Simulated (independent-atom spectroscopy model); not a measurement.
# K₂PdBr₄: electron backscattering and penetration

Material: K₂PdBr₄, density 3.54 g/cm³ (from a cell in the Crystallography Open Database). Monte Carlo simulation with 6000 electron tracks, free-atom Dirac elastic cross sections and the Joy-Luo stopping power; no straggling, secondaries or channelling.

Input settings:

```yaml
task: "sem"
elements: ["K", "Pd", "Br"]
counts: [2, 1, 4]
density: 3.54   # g/cm^3
beam_energy: [3, 10, 30]   # keV
tilt: 0   # deg
```

Beam tilt 0° from the normal.

```csv
beam (keV),backscatter coefficient,mean exit energy / beam energy,depth holding 99 % of tracks (nm),median deposition depth (nm),radius holding 90 % of exits (nm)
3,0.32,0.70,130,41,69
10,0.33,0.71,860,260,450
30,0.33,0.71,5200,1600,2900
```

Run: 1.5 s of CPU time on 1 thread of Intel(R) Xeon(R) Processor @ 2.60GHz (shared host), peak memory 0.87 GiB.
